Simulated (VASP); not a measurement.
# AlP, Born charge from the Berry-phase polarisation: which settings are enough?

AlP, F-43m (no. 216), 2 atoms in the cell. PBE, Born charge from Berry-phase polarisation; PAW potentials P, Al (PBE set). VASP 6.6.1.

Wanted: Born charge by displacement within 0.02 e.

Geometry: relaxed with this functional.

The series start from k mesh: 6x6x6; Displacement (Å): 0.02; Plane-wave cutoff (eV): 330; SCF threshold (eV): 1e-7; Precision mode: Accurate. Each series keeps the choices made before it, and each single choice may use up half of a tolerance. Times cover all steps of a run.

## k mesh

| k mesh | Born charge by displacement (e) | Time (s) |
|---|---|---|
| 4x4x4 | -2.268 | 56 |
| 6x6x6 | -2.260 | 61 |
| 8x8x8 | -2.254 | 73 |
| 10x10x10 | -2.251 | 90 |
| 12x12x12 (reference) | -2.249 | 117 |

Chosen: 8x8x8, the loosest value from which every tighter one stays within half of the tolerance.

## Displacement (Å)

| Displacement (Å) | Born charge by displacement (e) | Time (s) |
|---|---|---|
| 0.02 | -2.254 | 73 |
| 0.005 | -2.253 | 73 |
| 0.05 | -2.256 | 73 |

Chosen: 0.02; no other choice that stays within half of the tolerance saves 30 % of the time.

## Plane-wave cutoff (eV)

| Plane-wave cutoff (eV) | Born charge by displacement (e) | Time (s) |
|---|---|---|
| 200 | -2.256 | 37 |
| 260 | -2.255 | 48 |
| 290 | -2.254 | 70 |
| 330 | -2.254 | 73 |
| 410 (reference) | -2.254 | 115 |

Chosen: 200.

## SCF threshold (eV)

| SCF threshold (eV) | Born charge by displacement (e) | Time (s) |
|---|---|---|
| 0.0001 | -2.256 | 35 |
| 1e-5 | -2.256 | 36 |
| 1e-6 | -2.256 | 37 |
| 1e-7 | -2.256 | 37 |
| 1e-8 (reference) | -2.256 | 38 |

Chosen: 0.0001.

## Precision mode

| Precision mode | Born charge by displacement (e) | Time (s) |
|---|---|---|
| Accurate | -2.256 | 35 |
| Normal | -2.256 | 32 |
| Single | -2.260 | 36 |

Chosen: Accurate.

## All choices together

| Input | Born charge by displacement (e) | Time (s) |
|---|---|---|
| program defaults, k mesh 4x4x4 (naive) | no result | 52 |
| chosen settings | -2.256 | 35 |
| reference settings throughout | -2.249 | 189 |

The tolerance is met.

## The input

INCAR.step1:
```
PREC = Accurate
ENCUT = 200
EDIFF = 1E-8
ISMEAR = 0
SIGMA = 0.02
LREAL = F
LASPH = T
ALGO = Normal
NELM = 120
LWAVE = F
LCHARG = F
GGA = PE
LEPSILON = T
KPAR = 2
```

INCAR.step2, as INCAR.step1 but for:
```
- EDIFF = 1E-8
- LEPSILON = T
- KPAR = 2
+ EDIFF = 1E-4
+ LCALCPOL = T
+ DIPOL = 0.127 0.213 0.319
+ KPAR = 1
```

KPOINTS.step1:
```
k-points
0
Gamma
  10 10 10
```

KPOINTS.step2:
```
Automatic mesh
0
Gamma
  8 8 8
  0 0 0
```

POSCAR.step1:
```
AlP
1.0
    0.0000000000      2.7527718744      2.7527718744
    2.7527718744      0.0000000000      2.7527718744
    2.7527718744      2.7527718744      0.0000000000
P Al
1 1
Direct
    0.7500000000      0.7500000000      0.7500000000
    0.0000000000      0.0000000000      0.0000000000
```

POSCAR.step2:
```
AlP
 1.0000000000000000
     0.0000000000000000    2.7527718743702150    2.7527718743702150
     2.7527718743702150    0.0000000000000000    2.7527718743702150
     2.7527718743702150    2.7527718743702150    0.0000000000000000
 P   Al
   1   1
Direct
  0.7463672979613367  0.7463672979613367  0.7536327020386634
  0.0000000000000000  0.0000000000000000 -0.0000000000000000
```

POSCAR.step3:
```
AlP
 1.0000000000000000
     0.0000000000000000    2.7527718743702150    2.7527718743702150
     2.7527718743702150    0.0000000000000000    2.7527718743702150
     2.7527718743702150    2.7527718743702150    0.0000000000000000
 P   Al
   1   1
Direct
  0.7536327020386634  0.7536327020386634  0.7463672979613367
  0.0000000000000000  0.0000000000000000 -0.0000000000000000
```

Commands (each step's output is kept before the next begins):
```
cat potpaw_PBE.64/P/POTCAR potpaw_PBE.64/Al/POTCAR > POTCAR
cp INCAR.step1 INCAR
cp KPOINTS.step1 KPOINTS
cp POSCAR.step1 POSCAR
mpirun -np 2 vasp_std > vasp.out
rm WAVECAR CHG
cp INCAR.step2 INCAR
cp KPOINTS.step2 KPOINTS
cp POSCAR.step2 POSCAR
mpirun -np 2 vasp_std > vasp.out
rm WAVECAR CHG
cp POSCAR.step3 POSCAR
mpirun -np 2 vasp_std > vasp.out
```

Limits: the times include a perturbation run on a fixed dense mesh, made for comparison, which the Berry-phase charge doesn't need; differences of forces, stresses or dipoles magnify SCF noise, so a threshold of 1e-7 eV is safer than a looser one that happens to pass; the cell was relaxed beforehand at a higher cutoff and on a dense mesh; whether these settings would do for relaxing it wasn't tried.

The chosen input took VASP 6.6.1 35 s on 2 cores (AMD EPYC 9R45 (Zen 5)), a shared host.

## An input that fails: wide smearing, so the filled bands are not separate

It runs to its end, but its output holds no dipole.

Changes against the starting input:
```
(steps 2 and 3)
- ISMEAR = 0
- SIGMA = 0.02
+ ISMEAR = -1
+ SIGMA = 1.0
```
